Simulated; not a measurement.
## HfAu2: what symmetry allows forces and stress to be

```
Hf Au
1.0
    -1.77286    1.77286    4.35630
     1.77286   -1.77286    4.35630
     1.77286    1.77286   -4.35630
Hf Au
1 2
Direct
  0.00000 0.00000 0.00000
  0.69317 0.69317 0.00000
  0.33265 0.33265 0.00000
```

All numbers below come from DFT PBE, scalar-relativistic, plane waves, PAW.

Plane waves to 420 eV, a k mesh through Γ of 14×14×14 on the computed 3-atom cell and Gaussian smearing (0.10 eV); no spin polarisation.

This distorted cell has space group I4mm, with 8 operations.

Task: Without a calculation: in which directions can each atom feel a force?

Result: A force must be left unchanged by every operation that keeps its atom in place, so it lies in the space that those operations leave fixed. Atoms that the group maps onto each other feel forces of one size.
```csv
atom,site symmetry,operations at the site,equivalent to atom,allowed force (Cartesian)
Hf1,4mm,8,1,"along (0.00, 0.00, 1.00)"
Au2,4mm,8,2,"along (0.00, 0.00, 1.00)"
Au3,4mm,8,3,"along (0.00, 0.00, 1.00)"
```

That leaves 3 independent force components of 9, tied by 1 condition that the forces sum to zero, so 2 remain. A relaxation in this cell that keeps the symmetry moves the atoms in these directions alone.

Task: And the stress tensor?

Result: It must be invariant under the point group, which leaves 2 independent components: yz, xz, xy vanish; xx = yy.

Task: Do the computed values obey this?

Result: Yes. Forces (eV/Å):
```
Hf1  0.000  0.000  1.363
Au2  0.000  0.000 -2.243
Au3  0.000  0.000  0.880
```

Stress (GPa, compression positive, xx yy zz yz xz xy): 5.55 5.55 8.66 0.00 0.00 0.00. The program imposes the same operations on density, forces and stress, so this confirms the analysis and is no independent test of the calculation.

Spin–orbit coupling is left out, which can shift energies with elements as heavy as these.

Run time: the PBE single point behind this (3 atoms in its input) took 28 s of wall time on one thread (processor not recorded). The program was a development build.
